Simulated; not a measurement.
Set up this calculation, as the native input.

| Quantity | Value |
| --- | --- |
| Task | single point |
| Functional | PBE |
| Potentials or basis | built-in PAW |
| Cutoff | 420 eV (not typed: the program's choice for these potentials) |
| k mesh | 9 × 9 × 5 |
| Occupations | gaussian, width 0.015 eV |
| Spin | collinear spin, ferromagnetic start |
| Starting moments | [0.0, 0.0, 2.0] μB |

VSe2:

```xyz
3
Lattice="3.3550 0.0000 0.0000 -1.6775 2.9055 0.0000 0.0000 0.0000 6.1340" Properties=species:S:1:pos:R:3 pbc="T T T"
Se    1.6775    0.9685    4.6005
Se    0.0000    1.9370    1.5335
V     0.0000    0.0000    0.0000
```

These files were run (other wordings do the same):

input.yaml

```yaml
crystal:
  lattice:
    - [3.355, 0.0, 0.0]
    - [-1.6775, 2.9055152297, 0.0]
    - [0.0, 0.0, 6.134]
  atoms:
    - { symbol: Se, position: [0.6666666667, 0.3333333333, 0.75] }
    - { symbol: Se, position: [0.3333333333, 0.6666666667, 0.25] }
    - { symbol: V, position: [0.0, 0.0, 0.0], spin: 2.0 }
hamiltonian:
  xc: pbe
  pseudopotentials: { kind: paw }
magnetization:
  spin_polarized: true
kpoints:
  mp_grid: { grid: [9, 9, 5] }
scf:
  occupations: { method: gaussian, width: 0.015 }
output:
  forces: true
  stress: true
  eigenvalues: true
```

Potentials or basis: built-in PAW.

Run with:

```console
$ dft run input.yaml --threads 2 --pin off --max-ram 5632MiB --backend cpu --events-out ev --progress --plain --runs-dir out
```

It gave:

```yaml
Pressure: 2.9 GPa
Largest_force: 0.360 eV/Å
Band_gap_on_the_k_mesh: none (metal or under the smearing width)
Net_moment: 0.70 μB per cell
Absolute_moment: 0.93 μB per cell
Site_moments: Se -0.04; V +0.68 μB
```

Caveat: this functional lacks dispersion, which binds the layers, so the pressure and a relaxed spacing across them are unreliable.

Run time: 7.6 s on 2 threads of Arm Neoverse V1, on a shared host, peak memory 0.44 GiB.
